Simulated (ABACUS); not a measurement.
**Te2Pd (Merenskyite) under changes of volume**

One of the cells (24.111 Å³/atom); the others are scaled copies at fixed shape and fractional positions:

```xyz
3
Lattice="4.0365 0.0000 0.0000 -2.0183 3.4957 0.0000 0.0000 0.0000 5.1262" Properties=species:S:1:pos:R:3 pbc="T T T"
Te    2.0183    1.1652    3.8446
Te    0.0000    2.3305    1.2815
Pd    0.0000    0.0000    0.0000
```

```yaml
Program: ABACUS 3.10.1
Functional: PBEsol
Potentials_or_basis: PseudoDojo NC SR 0.4.1 PBEsol standard
Cutoff: 1129 eV
Density_cutoff: 4517 eV
Basis: plane waves
k_mesh: 8 × 8 × 5
Occupations: fermi-dirac, width 0.05 eV
Spin: no spin polarisation
```

```csv
volume (Å³/atom),energy over the lowest point (meV/atom),pressure (GPa),largest force (eV/Å)
22.664,63.63,10.4,1.461
23.147,?,?,?
23.629,17.48,5.1,0.981
24.111,5.56,2.8,0.773
24.593,0.00,0.8,0.582
25.075,0.11,-0.9,0.407
25.558,5.28,-2.5,0.246
```

Question: What does the run at 23.147 Å³/atom give?

Answer: Energy over the lowest point 36.55 meV/atom; pressure 7.6 GPa; largest force 1.210 eV/Å.

Worked out: A Birch-Murnaghan fit of order 3 (a polynomial in V^(-2/3)) to the other rows has its minimum at 24.82 Å³/atom with B0 = V·E''(V) = 92 GPa and B' = 4.9 at fixed shape and positions, which overstates the stiffness. It gives 36.52 meV/atom at 23.147 Å³/atom, against the run's 36.55, and -dE/dV = 7.6 GPa, against 7.6.

Energies are extrapolated to zero smearing.

Caveats: this set's palladium file may shift the pressure by some GPa; the cell's inner coordinates are idealised or old, which leaves forces on the atoms.

Cost: 7 timed runs behind this (PBEsol equation of state; inputs of 3 atoms) took 28 to 33 s of wall time each (median 29 s), on 4 MPI ranks of AMD EPYC 7R43 (Zen 3). Launch command: `OMP_NUM_THREADS=1 mpirun -np 4 abacus > log`. The hosts were shared, so the times are rough.
